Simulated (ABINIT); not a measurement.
Runs of ABINIT 10.8.3 (patched build) on AlAs. The structure is cubic, space group F-43m (No. 216). Conventional cell: a = 5.661 Å, b = 5.661 Å, c = 5.661 Å, α = 90.00°, β = 90.00°, γ = 90.00°. As (site symmetry -43m) has 4 Al at 2.45 Å as nearest neighbours. Al (site symmetry -43m) has 4 As at 2.45 Å as nearest neighbours. 

```tsv
task	level	potentials or basis	k mesh	cutoff (eV)	smearing	stop of the response cycle (tolvrs)	acoustic sum rule (asr)	fine-grid cutoff	most SCF steps	thinning of the exchange mesh (fockdownsampling)	gap on the mesh (eV)	pressure (GPa)
single point	PBE	PseudoDojo NC SR PBE v0.4.1 standard	6 × 6 × 6	1088	fermi-dirac 0.05 eV	-	-	-	-	-	1.44	(a)
dielectric tensor	PBE	PseudoDojo NC SR PBE v0.4.1 standard	4 × 4 × 4, with 4 shifts	1088	fixed	1e-10	1	-	-	-	-	2.4
band structure	r2SCAN	JTH PAW PBE v2.0	8 × 8 × 8	490	fermi-dirac 0.05 eV	-	-	979.61 eV	-	-	1.80	0.5
single point	PBE-EpsX	SPMS NC PBE v1.0	6 × 6 × 6	816	fixed	-	-	-	60	2 × 2 × 2	(b)	-
```

Alike in all rows: no spin polarisation; cell as given.

Estimate the missing entries.

(a) 2.5; (b) 2.11.

Caveats: the PAW data sets were made with another functional, which shifts forces and pressure a little (some runs); exact exchange is summed on a coarse mesh, which widens gaps by tenths of an eV (some runs); the potentials were made for another functional, which shifts forces and pressure (some runs).

A k mesh can miss the band edges, and the runs leave out spin-orbit coupling on As.

Timing: 4 timed runs behind this (inputs of 2 atoms) took 8.8 s to 8.5 min of wall time each, on 1 to 4 threads or MPI ranks of Arm Neoverse V2 or Intel Xeon Platinum 8488C (Sapphire Rapids). Among them: PBE single point, 8.8 s on 4 MPI ranks; r2SCAN band structure, 2.9 min on one thread; PBE-EpsX single point, 8.5 min on 4 MPI ranks. This isn't a like-for-like benchmark. The hosts were shared with other jobs, which can slow a run.
